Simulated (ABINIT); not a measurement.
# MoP (P-6m2) in ABINIT: a series of runs

One crystal, MoP, is run at these levels: PBE, AM05, PBEsol, LDA; tasks: equation of state, band structure.

All numbers are computed with ABINIT 10.8.3 (patched build); they aren't measurements. Logs are shortened: lines on timing, memory, paths and dates and some standing lists are left out, and cuts for length are marked. The log counts tension as positive stress, the text compression.

## (1) The structure

Symmetry: P-6m2, No. 187, hexagonal system. The conventional cell has a = 3.223 Å, b = 3.223 Å, c = 3.191 Å, α = 90.00°, β = 90.00°, γ = 120.00°. Mo (site symmetry -6m2) is surrounded by 6 P at 2.45 Å. P (site symmetry -6m2) has 6 Mo at 2.45 Å as nearest neighbours.

## (2) Equation of state, PBE

The input, run.abi:

```
ndtset 7
getwfk -1
scalecart1 3*0.9795861087
scalecart2 3*0.9864848297
scalecart3 3*0.9932883884
scalecart4 3*1.0000000000
scalecart5 3*1.0066227096
scalecart6 3*1.0131594038
scalecart7 3*1.0196128224

pp_dirpath "./"
pseudos "Mo.GGA_PBE-JTH.xml, P.GGA_PBE-JTH.xml"

acell 3*1.0 Angstrom
rprim
     3.2230000000     0.0000000000     0.0000000000
    -1.6115000000     2.7911998764     0.0000000000
     0.0000000000     0.0000000000     3.1910000000
ntypat 2
znucl 42 15
natom 2
typat 1 2
xred
     0.0000000000     0.0000000000     0.0000000000
     0.3333333333     0.6666666667     0.5000000000

ecut 15.0
pawecutdg 30.0

kptopt 1
ngkpt 10 10 8
nshiftk 1
shiftk 0.0 0.0 0.0

ixc 11

nband 14
occopt 3
tsmear 0.00183747

nstep 100
tolvrs 1.0e-9

iomode 3
prtwf 1
prtden 0
prteig 0
prtebands 0
enunit 1
```

Potentials or basis: JTH PAW PBE v2.0.

On the command line:

```console
$ abinit run.abi > log 2>&1
```

run.abo:

```text
.Version 10.8.3 of ABINIT
 DATASET    1 : space group P-6 m 2 (#187); Bravais hP (primitive hexag.)
================================================================================
 Values of the parameters that define the memory need for DATASET  1.
     intxc =       0    ionmov =       0      iscf =      17    lmnmax =      18
     lnmax =       6     mgfft =      24  mpssoang =       3    mqgrid =    3001
     natom =       2  nloc_mem =       2    nspden =       1   nspinor =       1
    nsppol =       1      nsym =      12    n1xccc =       1    ntypat =       2
    occopt =       3   xclevel =       2
       mpw =         515          nfft =       13824          nkpt =          70
 PAW method is used; the additional fine FFT grid is defined by:
   mgfftf=        30    nfftf =     27000
================================================================================
================================================================================
[... 71 lines left out ...]
 DATASET    7 : space group P-6 m 2 (#187); Bravais hP (primitive hexag.)
================================================================================
 Values of the parameters that define the memory need for DATASET  7.
     intxc =       0    ionmov =       0      iscf =      17    lmnmax =      18
     lnmax =       6     mgfft =      24  mpssoang =       3    mqgrid =    3001
     natom =       2  nloc_mem =       2    nspden =       1   nspinor =       1
    nsppol =       1      nsym =      12    n1xccc =       1    ntypat =       2
    occopt =       3   xclevel =       2
       mpw =         587          nfft =       13824          nkpt =          70
 PAW method is used; the additional fine FFT grid is defined by:
   mgfftf=        32    nfftf =     32768
================================================================================
================================================================================

--------------------------------------------------------------------------------
------------- Echo of variables that govern the present computation ------------
--------------------------------------------------------------------------------
 -outvars: echo values of preprocessed input variables --------
            acell      1.8897261259E+00  1.8897261259E+00  1.8897261259E+00 Bohr
              amu      9.59400000E+01  3.09737620E+01
             ecut      1.50000000E+01 Hartree
           enunit           1
           getwfk          -1
                       outvar_i_n : Printing only first  50 k-points.
              ixc          11
           jdtset        1    2    3    4    5    6    7
                       outvar_i_n : Printing only first  50 k-points.
         kptrlatt       10    0    0      0   10    0      0    0    8
          kptrlen1     4.72561435E+01
          kptrlen2     4.75889442E+01
          kptrlen3     4.79171542E+01
          kptrlen4     4.82409285E+01
          kptrlen5     4.85604142E+01
          kptrlen6     4.88757504E+01
          kptrlen7     4.91870693E+01
            natom           2
            nband          14
           ndtset           7
            ngfft          24      24      24
          ngfftdg1         30      30      30
          ngfftdg2         30      30      30
          ngfftdg3         30      30      30
          ngfftdg4         32      32      30
          ngfftdg5         32      32      30
          ngfftdg6         32      32      32
          ngfftdg7         32      32      32
             nkpt          70
            nstep         100
             nsym          12
           ntypat           2
                       prtocc : prtvol=0, do not print more k-points.
           occopt           3
        pawecutdg      3.00000000E+01 Hartree
         pawxcdev           0
           prtden           0
        prtebands           0
           prteig           0
            rprim1     3.1572060283E+00  0.0000000000E+00  0.0000000000E+00
                      -1.5786030142E+00  2.7342206255E+00  0.0000000000E+00
                       0.0000000000E+00  0.0000000000E+00  3.1258592729E+00
            rprim2     3.1794406061E+00  0.0000000000E+00  0.0000000000E+00
                      -1.5897203031E+00  2.7534763347E+00  0.0000000000E+00
                       0.0000000000E+00  0.0000000000E+00  3.1478730916E+00
            rprim3     3.2013684758E+00  0.0000000000E+00  0.0000000000E+00
                      -1.6006842379E+00  2.7724664269E+00  0.0000000000E+00
                       0.0000000000E+00  0.0000000000E+00  3.1695832474E+00
            rprim4     3.2230000000E+00  0.0000000000E+00  0.0000000000E+00
                      -1.6115000000E+00  2.7911998764E+00  0.0000000000E+00
                       0.0000000000E+00  0.0000000000E+00  3.1910000000E+00
            rprim5     3.2443449930E+00  0.0000000000E+00  0.0000000000E+00
                      -1.6221724965E+00  2.8096851826E+00  0.0000000000E+00
                       0.0000000000E+00  0.0000000000E+00  3.2121330663E+00
            rprim6     3.2654127584E+00  0.0000000000E+00  0.0000000000E+00
                      -1.6327063792E+00  2.8279304027E+00  0.0000000000E+00
                       0.0000000000E+00  0.0000000000E+00  3.2329916575E+00
            rprim7     3.2862121266E+00  0.0000000000E+00  0.0000000000E+00
                      -1.6431060633E+00  2.8459431839E+00  0.0000000000E+00
                       0.0000000000E+00  0.0000000000E+00  3.2535845163E+00
          spgroup         187
           tolvrs      1.00000000E-09
           tsmear      1.83747000E-03 Hartree
            typat      1  2
           useylm           1
                       outvars : Printing only first  50 k-points.
           xangst1     0.0000000000E+00  0.0000000000E+00  0.0000000000E+00
                      -3.7175589950E-16  1.8228137504E+00  1.5629296364E+00
           xangst2     0.0000000000E+00  0.0000000000E+00  0.0000000000E+00
                       1.9502493661E-17  1.8356508898E+00  1.5739365458E+00
           xangst3     0.0000000000E+00  0.0000000000E+00  0.0000000000E+00
                      -3.7257306894E-16  1.8483109513E+00  1.5847916237E+00
           xangst4     0.0000000000E+00  0.0000000000E+00  0.0000000000E+00
                      -2.9463936944E-16  1.8607999176E+00  1.5955000000E+00
           xangst5     0.0000000000E+00  0.0000000000E+00  0.0000000000E+00
                       1.8301521249E-17  1.8731234551E+00  1.6060665332E+00
           xangst6     0.0000000000E+00  0.0000000000E+00  0.0000000000E+00
                      -3.7375812622E-16  1.8852869351E+00  1.6164958288E+00
           xangst7     0.0000000000E+00  0.0000000000E+00  0.0000000000E+00
                      -4.5247695495E-16  1.8972954559E+00  1.6267922581E+00
            xcart1     0.0000000000E+00  0.0000000000E+00  0.0000000000E+00
                      -7.0251683575E-16  3.4446187667E+00  2.9535089669E+00
            xcart2     0.0000000000E+00  0.0000000000E+00  0.0000000000E+00
                       3.6854371792E-17  3.4688774445E+00  2.9743090111E+00
            xcart3     0.0000000000E+00  0.0000000000E+00  0.0000000000E+00
                      -7.0406106218E-16  3.4928014934E+00  2.9948221354E+00
            xcart4     0.0000000000E+00  0.0000000000E+00  0.0000000000E+00
                      -5.5678771415E-16  3.5164022194E+00  3.0150580339E+00
            xcart5     0.0000000000E+00  0.0000000000E+00  0.0000000000E+00
                       3.4584862848E-17  3.5396903301E+00  3.0350258877E+00
            xcart6     0.0000000000E+00  0.0000000000E+00  0.0000000000E+00
                      -7.0630049590E-16  3.5626759761E+00  3.0547344000E+00
            xcart7     0.0000000000E+00  0.0000000000E+00  0.0000000000E+00
                      -8.5505752314E-16  3.5853687916E+00  3.0741918316E+00
             xred      0.0000000000E+00  0.0000000000E+00  0.0000000000E+00
                       3.3333333333E-01  6.6666666667E-01  5.0000000000E-01
            znucl       42.00000   15.00000

================================================================================

 chkinp: Checking input parameters for consistency, jdtset=   1.

 chkinp: Checking input parameters for consistency, jdtset=   2.
[... 46 lines left out ...]
 getcut: wavevector=  0.0000  0.0000  0.0000  ngfft=  30  30  30
         ecut(hartree)=     30.000   => boxcut(ratio)=   2.04087

--- Pseudopotential description ------------------------------------------------
- pspini: atom type   1  psp file is ./Mo.GGA_PBE-JTH.xml
 Pseudopotential format is: paw10
 basis_size (lnmax)=  6 (lmn_size= 18), orbitals=   0   0   1   1   2   2
 Spheres core radius: rc_sph= 2.20740211
 Shapefunction is SIN type: shapef(r)=[sin(pi*r/rshp)/(pi*r/rshp)]**2
 Radius for shape functions =  1.91008465
 Compensation charge density is not taken into account in XC energy/potential

- pspini: atom type   2  psp file is ./P.GGA_PBE-JTH.xml
 Pseudopotential format is: paw10
 basis_size (lnmax)=  4 (lmn_size=  8), orbitals=   0   0   1   1
 Spheres core radius: rc_sph= 1.60765221
 Shapefunction is SIN type: shapef(r)=[sin(pi*r/rshp)/(pi*r/rshp)]**2
 Radius for shape functions =  1.60765221
 Compensation charge density is not taken into account in XC energy/potential

   5.34875619E+02                                ecore*ucvol(ha*bohr**3)
--------------------------------------------------------------------------------

[... 1255 lines left out ...]
-Cartesian components of stress tensor (GPa)         [Pressure= -9.3798E+00 GPa]
- sigma(1 1)=  8.19707914E+00  sigma(3 2)=  0.00000000E+00
- sigma(2 2)=  8.19707914E+00  sigma(3 1)=  0.00000000E+00
- sigma(3 3)=  1.17452342E+01  sigma(2 1)=  0.00000000E+00

== END DATASET(S) ==============================================================
================================================================================

 -outvars: echo values of variables after computation  --------
            acell      1.8897261259E+00  1.8897261259E+00  1.8897261259E+00 Bohr
           etotal1    -7.5555996648E+01
           etotal2    -7.5558216739E+01
           etotal3    -7.5559665100E+01
           etotal4    -7.5560417639E+01
           etotal5    -7.5560538408E+01
           etotal6    -7.5560102945E+01
           etotal7    -7.5559153062E+01
            fcart1     2.2565624090E-29 -1.3028269143E-29 -0.0000000000E+00
                      -2.2565624090E-29  1.3028269143E-29 -0.0000000000E+00
            fcart2    -2.2407817360E-29 -1.2937159385E-29 -0.0000000000E+00
                       2.2407817360E-29  1.2937159385E-29 -0.0000000000E+00
            fcart3    -2.2254334341E-29  1.2848545922E-29 -0.0000000000E+00
                       2.2254334341E-29 -1.2848545922E-29 -0.0000000000E+00
            fcart4    -2.2104971892E-29 -3.8286934417E-29 -0.0000000000E+00
                       2.2104971892E-29  3.8286934417E-29 -0.0000000000E+00
            fcart5    -1.0979770117E-29 -6.3391732328E-30 -0.0000000000E+00
                       1.0979770117E-29  6.3391732328E-30 -0.0000000000E+00
[... 38 lines left out ...]
                       0.0000000000E+00  0.0000000000E+00  0.0000000000E+00
           xangst1     0.0000000000E+00  0.0000000000E+00  0.0000000000E+00
                      -3.7175589950E-16  1.8228137504E+00  1.5629296364E+00
           xangst2     0.0000000000E+00  0.0000000000E+00  0.0000000000E+00
                       1.9502493661E-17  1.8356508898E+00  1.5739365458E+00
           xangst3     0.0000000000E+00  0.0000000000E+00  0.0000000000E+00
                      -3.7257306894E-16  1.8483109513E+00  1.5847916237E+00
           xangst4     0.0000000000E+00  0.0000000000E+00  0.0000000000E+00
                      -2.9463936944E-16  1.8607999176E+00  1.5955000000E+00
           xangst5     0.0000000000E+00  0.0000000000E+00  0.0000000000E+00
                       1.8301521249E-17  1.8731234551E+00  1.6060665332E+00
           xangst6     0.0000000000E+00  0.0000000000E+00  0.0000000000E+00
                      -3.7375812622E-16  1.8852869351E+00  1.6164958288E+00
           xangst7     0.0000000000E+00  0.0000000000E+00  0.0000000000E+00
                      -4.5247695495E-16  1.8972954559E+00  1.6267922581E+00
             xred      0.0000000000E+00  0.0000000000E+00  0.0000000000E+00
                       3.3333333333E-01  6.6666666667E-01  5.0000000000E-01
 Calculation completed.
```

It took 88 s on 1 thread of Arm Neoverse V2, shared host; peak memory 0.14 GiB.

Results:

| Item | Value |
| --- | --- |
| Equilibrium volume | 14.56 Å³/atom |
| Bulk modulus at fixed shape and positions | 224 GPa |
| Pressure derivative of the bulk modulus | 4.3 |

Energy against volume, from the lowest point:
```
volume (Å³/atom)  energy (meV/atom)
          13.492              61.79
          13.779              31.59
          14.066              11.88
          14.353               1.64
          14.640               0.00
          14.927               5.92
          15.214              18.85
```

Caveat: pressures at fixed basis lie under the slope of the energies; the cell was scaled at fixed shape and fractional positions, which overstates the stiffness of a crystal with free parameters, most of all of layers and chains.

## (3) Band structure, AM05

The input, run.abi:

```
# Datasets: ground state, then fixed potential
ndtset 2

# Pseudopotentials
pp_dirpath "./"
pseudos "Mo.GGA_PBE-JTH.xml, P.GGA_PBE-JTH.xml"

# Structure
acell 6.0905872997 6.0905872997 6.0301160637
rprim
     1.0000000000     0.0000000000     0.0000000000
    -0.5000000000     0.8660254038     0.0000000000
     0.0000000000     0.0000000000     1.0000000000
ntypat 2
znucl 42 15
natom 2
typat 1 2
xred
     0.0000000000     0.0000000000     0.0000000000
     0.3333333333     0.6666666667     0.5000000000

# Plane-wave basis
ecut 20.0
pawecutdg 40.0

# Exchange and correlation
ixc -120135

# Bands and occupations
occopt 3
tsmear 0.00183747

# SCF cycle
nstep 100

# Output
iomode 3
prtwf 0
prteig 0
prtebands 0
prtden1 1

# Dataset 1
kptopt1 1
ngkpt1 10 10 8
nshiftk1 1
shiftk1 0.0 0.0 0.0
nband1 14
tolvrs1 1.0e-9

# Dataset 2: bands along G-M-K-G-A-L-H-A
iscf2 -2
getden2 1
nband2 18
nbdbuf2 2
tolwfr2 1.0e-12
kptopt2 -7
ndivsm2 8
prteig2 1
prtvol2 -3
kptbounds2
     0.0000000000     0.0000000000     0.0000000000
     0.5000000000     0.0000000000     0.0000000000
     0.3333333333     0.3333333333     0.0000000000
     0.0000000000     0.0000000000     0.0000000000
     0.0000000000     0.0000000000     0.5000000000
     0.5000000000     0.0000000000     0.5000000000
     0.3333333333     0.3333333333     0.5000000000
     0.0000000000     0.0000000000     0.5000000000
```

Potentials or basis: JTH PAW PBE v2.0.

On the command line:

```console
$ abinit run.abi > log 2>&1
```

Run time: 41 s. Hardware: 1 thread of Arm Neoverse V2, shared host; peak memory 0.12 GiB.

It converged, with:

| Quantity | Value |
| --- | --- |
| Free energy | -2054.7532 eV |
| Pressure | -4.9 GPa |
| Band gap on the k mesh | none (metal or under the smearing width) |
| Valence electrons inside the program's atomic spheres | Mo 11.34; P 1.58 |

Stress tensor (GPa, compression positive):
```
-4.59  0.00  0.00
 0.00 -4.59  0.00
 0.00  0.00 -5.52
```

Levels at the corners of the path, in eV from the Fermi level:
```tsv
point	band 6	band 7	band 8	band 9	band 10	band 11	band 12	band 13	band 14	band 15
Γ	-4.23	-3.29	-3.29	-0.69	0.30	0.30	4.16	4.16	5.52	8.94
M	-7.29	-3.92	-3.77	-1.26	-0.40	1.73	2.38	4.68	6.09	8.33
K	-6.59	-5.30	-3.73	-1.51	-0.05	0.67	0.80	6.89	8.81	10.88
Γ	-4.23	-3.29	-3.29	-0.69	0.30	0.30	4.16	4.16	5.52	8.94
A	-7.88	-2.70	-2.70	-1.67	-1.67	1.33	2.96	2.96	7.87	8.63
L	-6.15	-5.31	-4.42	-1.08	1.46	1.84	3.57	5.05	6.17	6.73
H	-6.90	-5.71	-3.26	-1.33	1.54	3.34	4.24	4.25	4.96	5.51
A	-7.88	-2.70	-2.70	-1.67	-1.67	1.33	2.96	2.96	7.87	8.63
```

Caveat: the PAW data sets were made with another functional, which shifts forces and pressure a little.

## (4) Equation of state, PBEsol

The input, run.abi:

```
# Datasets: one volume each
ndtset 7
getwfk -1
scalecart1 3*0.9795861087
scalecart2 3*0.9864848297
scalecart3 3*0.9932883884
scalecart4 3*1.0000000000
scalecart5 3*1.0066227096
scalecart6 3*1.0131594038
scalecart7 3*1.0196128224

# Pseudopotentials
pp_dirpath "./"
pseudos "Mo.GGA_PBE-JTH.xml, P.GGA_PBE-JTH.xml"

# Structure
acell 3*1.0
rprim
     6.0905872997     0.0000000000     0.0000000000
    -3.0452936498     5.2746033255     0.0000000000
     0.0000000000     0.0000000000     6.0301160637
ntypat 2
znucl 42 15
natom 2
typat 1 2
xred
     0.0000000000     0.0000000000     0.0000000000
     0.3333333333     0.6666666667     0.5000000000

# Plane-wave basis
ecut 15.0
pawecutdg 30.0

# k points
kptopt 1
ngkpt 10 10 8
nshiftk 1
shiftk 0.0 0.0 0.0

# Exchange and correlation
ixc -116133

# Bands and occupations
nband 14
occopt 3
tsmear 0.00183747

# SCF cycle
nstep 100
tolvrs 1.0e-9

# Output
iomode 3
prtwf 1
prtden 0
prteig 0
prtebands 0
enunit 1
```

On the command line:

```console
$ abinit run.abi > log 2>&1
```

Wall time 98 s (1 thread of Arm Neoverse V2, shared host); peak memory 0.14 GiB.

Results (log left out):

```yaml
Equilibrium_volume: 14.19 Å³/atom
Bulk_modulus_at_fixed_shape_and_positions: 241 GPa
Pressure_derivative_of_the_bulk_modulus: 4.3
```

Energy against volume, from the lowest point:
| volume (Å³/atom) | energy (meV/atom) |
| --- | --- |
| 13.492 | 27.36 |
| 13.779 | 8.59 |
| 14.066 | 0.00 |
| 14.353 | 0.58 |
| 14.640 | 9.46 |
| 14.927 | 25.63 |
| 15.214 | 48.55 |

Caveat: pressures at fixed basis lie under the slope of the energies; the cell was scaled at fixed shape and fractional positions, which overstates the stiffness of a crystal with free parameters, most of all of layers and chains; the PAW data sets were made with another functional, which shifts forces and pressure a little.

(Continued in part 2 of 2.)
